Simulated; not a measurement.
Here is an unrelaxed guess for SnClF.

```
Sn Cl F
1.0
    -1.95630    2.80856    3.51641
     1.95630   -2.80856    3.51641
     1.95630    2.80856   -3.51641
Sn Cl F
1 1 1
Cartesian
  0.0000 2.8086 0.0000
  0.0000 0.0000 3.5164
  1.9563 0.0000 0.0000
```

Theory: DFT PBE, scalar-relativistic, plane waves, PAW. Cutoff 420 eV; k points 6×6×6 on the computed 3-atom cell (Γ-centred); Gaussian smearing, width 0.10 eV; no spin polarisation.

The zero of energy is the elements' standard structures at the same level (Cl₂, F₂ as molecules); no fitted shifts are applied. The references include grey tin.

Question: Estimate its pressure, forces and energy as it stands.

Answer: The pressure is 34.4 GPa (the mean over three directions, positive in compression), the largest force is 0.00 eV/Å (symmetry fixes the atoms), and the energy is +1.62 eV/atom against the elements. The shortest distance is 1.96 Å.

Question: Is it a good guess?

Answer: A poor one: relaxing gains about 3.0 eV/atom in 29 ionic steps and ends at −1.428 eV/atom on the finer mesh. The symmetry stays Immm (No. 71). The volume per atom grows by 10.4 %, from 25.8 to 28.4 Å³. The shortest distance goes from 1.96 Å (Sn–Cl) to 2.25 Å (Sn–F). Conventional cell: a = 4.497 Å, b = 5.607 Å, c = 6.766 Å. Sn has 2 F at 2.25 Å and 2 Cl at 2.80 Å; around Cl lie 2 Sn at 2.80 Å; around F lie 2 Sn at 2.25 Å.

The last run used an 8×8×8 mesh for its 3-atom cell and Gaussian smearing of 0.02 eV. Weakly bound directions are ill-defined at this level, which has no dispersion term. The relaxation can't lower the symmetry of the start, and the grade says only how near the guess is to its own end. Symmetry constrained the relaxation, so the result can be a saddle point. Another cell of SnClF relaxed alike, in Pnma (a cell as deposited in COD), lies 245 meV/atom lower, so this cell isn't the stable form at this level.

Wall times, where recorded: PBE single point (3 atoms), 5.3 s; PBE cell relaxation (3 runs, 3 to 12 atoms), 58 s to 5.5 min each. They ran on one thread of Arm Neoverse V1. Launch command: `dft run input.yaml --threads 1 --pin off --max-ram 2560MiB --backend cpu --events-out ev --progress --plain --runs-dir out`. The times give a sense of scale, and aren't a controlled comparison. The hosts were shared, so the times are rough. The program was a development build.
